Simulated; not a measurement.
**ZnH4N2O8 and a variant**

Base: a structure deposited in the COD whose atoms were relaxed with PBE, the cell held.

```
Zn H N O
1.0
     5.75400    0.00000    0.00000
     0.00000    5.97800    0.00000
    -0.15382    0.00000    8.55562
Zn H N O
2 8 4 16
Direct
  0.50000 0.00000 0.50000
  0.50000 0.50000 0.00000
  0.68491 0.32815 0.38733
  0.31509 0.82815 0.11267
  0.31509 0.67185 0.61267
  0.68491 0.17185 0.88733
  0.90144 0.21666 0.46927
  0.09856 0.71666 0.03073
  0.09856 0.78334 0.53073
  0.90144 0.28334 0.96927
  0.24773 0.34486 0.29724
  0.75227 0.84486 0.20276
  0.75227 0.65514 0.70276
  0.24773 0.15514 0.79724
  0.07075 0.41843 0.23456
  0.92925 0.91843 0.26544
  0.92925 0.58157 0.76544
  0.07075 0.08157 0.73456
  0.44952 0.37842 0.24093
  0.55048 0.87842 0.25907
  0.55048 0.62158 0.75907
  0.44952 0.12158 0.74093
  0.23468 0.23021 0.42368
  0.76532 0.73021 0.07632
  0.76532 0.76979 0.57632
  0.23468 0.26979 0.92368
  0.73697 0.25483 0.48499
  0.26303 0.75483 0.01501
  0.26303 0.74517 0.51501
  0.73697 0.24517 0.98499
```

Sites (sets of like atoms) are named by element and the number of their first atom in this list.

Method: Kohn–Sham DFT, PBE, plane waves and PAW, scalar-relativistic, 420 eV cutoff, Γ-centred 4×4×3 k-points, Fermi–Dirac smearing 0.02 eV.

Gradients in 10²¹ V/m², for some of the sites:

```tsv
site	atoms	V_zz base	η base	V_zz variant	η variant
Zn1	1	-5.65	0.32	-5.75	0.36
Zn2	2	-5.65	0.32	-5.63	0.33
H4	4	3.48	0.11	3.49	0.10
H8	8	3.50	0.11	3.50	0.11
N12	12	-1.52	0.75	-1.43	0.84
N13	13, 14	-1.52	0.75	-1.52	0.75
O15	15	-20.5	0.90	-20.5	0.89
O16	16	-20.5	0.90	-20.5	0.90
O20	20	21.5	0.49	20.5	0.57
O23	23, 25, 26	21.6	0.48	21.6	0.48
O24	24	21.6	0.48	21.7	0.46
O27	27	-12.64	0.74	-12.66	0.74
O28	28	-12.64	0.74	-12.66	0.75
O29	29	-12.64	0.74	-12.66	0.73
```

(1) Which change was made?
A. x stretched by 1 %, ions relaxed
B. x compressed by 3 %, ions relaxed
C. volume scaled by 0.99, ions relaxed
D. atom 20 (O) moved by 0.05 Å along (0.037, 0.032, -0.008) Å

Answers

(1) D. It leaves 30 symmetry-distinct sites where the base has 8, which no other option does. The largest change of V_zz is on O20, from 21.5 to 20.5. In per cent, |V_zz| changes by 0 to +2 on Zn, 0 on H, -6 to 0 on N, -5 to 0 on O (all sites that start above 0.5). The table leaves out 9 of the 23 sites, with |V_zz| up to 21.53; their tensors move by 0.02 at most along any direction. The statements above cover all sites.

The lattice is static: at room temperature water may turn and average the couplings of its hydrogen.
For the variant: The atoms aren't relaxed after the move (largest force 1.5 eV/Å).

Run times: 5 timed runs behind this (inputs of 30 atoms) took 41 s to 2.1 min of wall time each (median 57 s), on 4 threads of Arm Neoverse V1. Launch command: `dft run input.yaml --threads 4 --pin off --max-ram 8192MiB --backend cpu --events-out ev --progress --plain --runs-dir out`. The hosts were shared, and the program was a development build.
